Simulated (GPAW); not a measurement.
Here is a GPAW 26.7.0 calculation.

File run.py:

```python
from ase.filters import FrechetCellFilter
from ase.io import read, write
from ase.optimize import BFGS
from gpaw import GPAW, PW, setup_paths

setup_paths.insert(0, '.')

atoms = read('Cl.cif')

calc = GPAW(mode=PW(600),
            xc='PBEsol',
            kpts={'size': (5, 5, 3), 'gamma': True},
            occupations={'name': 'fermi-dirac', 'width': 0.05},
            nbands=26,
            convergence={'density': 1e-06, 'energy': 1e-06, 'eigenstates': 1e-10},
            maxiter=150,
            txt='gpaw.txt')
atoms.calc = calc
opt = BFGS(FrechetCellFilter(atoms), trajectory='relax.traj', logfile='-')
done = opt.run(fmax=0.01, steps=60)
calc.write('gs.gpw')
write('result.traj', atoms)
print('Converged:', done)
print('Cell:', atoms.cell.cellpar().round(4))
print('Volume:', round(atoms.get_volume(), 4))
print(atoms.get_scaled_positions().round(5))
```

The input Cl.cif:

```cif
data_Cl
_cell_length_a 3.86697879
_cell_length_b 3.86697879
_cell_length_c 8.21000000
_cell_angle_alpha 90.00000000
_cell_angle_beta 90.00000000
_cell_angle_gamma 71.16147578
_space_group_name_H-M_alt 'P1'
_space_group_name_Hall 'P 1'
_space_group_IT_number 1
loop_
_space_group_symop_operation_xyz
'x,y,z'
loop_
_atom_site_label
_atom_site_type_symbol
_atom_site_symmetry_multiplicity
_atom_site_Wyckoff_symbol
_atom_site_fract_x
_atom_site_fract_y
_atom_site_fract_z
_atom_site_occupancy
Cl1 Cl 1 a 0.3700000000 0.6300000000 0.4000000000 1
Cl2 Cl 1 a 0.1300000000 0.8700000000 0.9000000000 1
Cl3 Cl 1 a 0.6300000000 0.3700000000 0.6000000000 1
Cl4 Cl 1 a 0.8700000000 0.1300000000 0.1000000000 1
```

Potentials or basis: PAW data sets generated in the run's folder for this functional, pw.

The run is started by

```sh
$ gpaw-setup -f PBEsol Cl
$ OMP_NUM_THREADS=1 python run.py
```

Q: Predict the space group after relaxing (to 0.05 Å).

A: Cmce (No. 64).

Q: Estimate the band gap on the k mesh.

A: 1.99 eV, direct.

Q: Predict the relaxed cell.

A: a = 3.912 Å, b = 3.912 Å, c = 7.970 Å, α = 90.00°, β = 90.00°, γ = 59.22°.

Q: Predict the relaxed volume.

A: 26.20 Å³/atom.

Final structure:
```
Cl
1.0
     3.89079    0.40698    0.00002
     1.64152    3.55096   -0.00002
     0.00003   -0.00004    7.96965
Cl
4
Direct
  0.37142 0.62858 0.38828
  0.12866 0.87134 0.88830
  0.62858 0.37142 0.61172
  0.87134 0.12866 0.11170
```

Caveat: the real-space grid changes only in steps as the cell moves; an odd mesh through Γ misses points on the zone boundary, where band edges often lie. Expect the measured gap to be larger: semilocal functionals such as PBEsol lack the derivative discontinuity.

Cost: the PBEsol cell relaxation behind this (4 atoms in its input) took 15 min of wall time on one thread of Intel Xeon Platinum 8375C (Ice Lake). The host was shared, so the time is rough.
